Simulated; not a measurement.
CsH: one input, then a changed one

The cell is COD entry 9008622, as deposited and not checked against the literature; nothing was relaxed. The listed cell was then made from it by scaling, straining or moving an atom.

First run: DFT, PBE, all-electron LAPW, scalar-relativistic.

Command: `dft run input.yaml --threads 1 --pin off --max-ram 2048MiB --backend cpu --events-out ev --progress --plain --runs-dir out` The run took 3 s on 1 thread of Arm Neoverse V1 (shared host), peak memory 0.23 GiB.

```yaml
crystal:
  lattice:
    - [0.0, 3.1612088174, 3.1612088174]
    - [3.1612088174, 0.0, 3.1612088174]
    - [3.1612088174, 3.1612088174, 0.0]
  atoms:
    - { symbol: Cs, position: [0.0, 0.0, 0.0] }
    - { symbol: H, position: [0.5, 0.5, 0.5] }
kpoints:
  mp_grid: { grid: [8, 8, 8] }
scf:
  occupations: { method: fermi_dirac, width: 0.03 }
hamiltonian:
  xc: pbe
  pseudopotentials: { kind: all_electron, lapw: { basis_error: 0.0005 } }
output:
  forces: true
  stress: true
  eigenvalues: true
```

Result: converged; pressure 0.53 GPa; gap on the k mesh 2.30 eV; 6 SCF iterations.

Spin–orbit coupling is left out, though it moves levels of the heavy atoms by tenths of an eV or more.

The input is then changed:

```diff
@@ -7,4 +7,5 @@
     - { symbol: Cs, position: [0.0, 0.0, 0.0] }
     - { symbol: H, position: [0.5, 0.5, 0.5] }
+  symmetry: { detect: false }
 kpoints:
   mp_grid: { grid: [8, 8, 8] }
@@ -14,4 +15,5 @@
   xc: pbe
   pseudopotentials: { kind: all_electron, lapw: { basis_error: 0.0005 } }
+  dispersion: d3bj
 output:
   forces: true
```

Question: Predict the outcome of the changed run.

Answer: It converged; pressure -0.02 GPa; gap on the k mesh 2.30 eV; 6 SCF iterations.
